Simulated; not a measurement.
# Ag3Sb: all-electron results

```
CELL_PARAMETERS angstrom
2.99000 0.00000 0.00000
0.00000 4.82000 0.00000
0.00000 0.00000 5.22500
ATOMIC_POSITIONS crystal
Ag 0.50000 0.00000 0.50000
Ag 0.00000 0.50000 0.35000
Ag 0.50000 0.50000 0.83000
Sb 0.00000 0.00000 0.00000
```

Atoms are numbered in the order listed.

The cell comes from COD entry 1011092, which wasn't checked; take it as a given geometry. It is an old determination, and later ones may differ.

Spin–orbit coupling is left out, though it moves levels of the heavy atoms by tenths of an eV or more.

All numbers are computed: DFT, PBE, all-electron LAPW, scalar-relativistic; DFT, PBE, PAW with the program's default frozen-core files, scalar-relativistic.

For LAPW: a Γ-centred 14×9×8 k mesh, Fermi–Dirac smearing of 0.05 eV, basis error target 1 meV/atom, no spin polarisation. PAW takes a cutoff of 420 eV at this cell. The runs share mesh, smearing and spin set-up. Values come from LAPW unless marked.

```yaml
Largest_force: 0.245 eV/Å on Sb4
Volume_per_atom: 127.0 bohr³
```

Give the computed value. Stress xx, yy, zz (compression positive).

8.92, 4.87, 5.08 GPa.

Bader charges (from the PAW run): what does the calculation give?

Ag1 -0.05, Ag2 -0.06, Ag3 -0.05, Sb4 +0.16 e.

Predict this quantity. Density of states at the Fermi level (0.2 eV bin).

1.05 states/eV per cell.

Give the computed value. Band gap.

none: bands cross the Fermi level, a metal.

Predict this quantity. Löwdin charges (with 0.43 e of the cell spilling out of the atomic basis, so their sizes and signs hang on that basis).

Ag1 0.34, Ag2 0.19, Ag3 0.34, Sb4 -0.44 e.

Pressure at this cell: what does the calculation give?

6.29 GPa.

Timing: of two timed runs behind this (inputs of 4 atoms), the shorter needed 1.9 min of wall time and the longer 8 min, on one thread of Arm Neoverse V1. Launch command: `dft run input.yaml --threads 1 --pin off --max-ram 3072MiB --backend cpu --events-out ev --progress --plain --runs-dir out`. The hosts were shared, and the program was a development build.
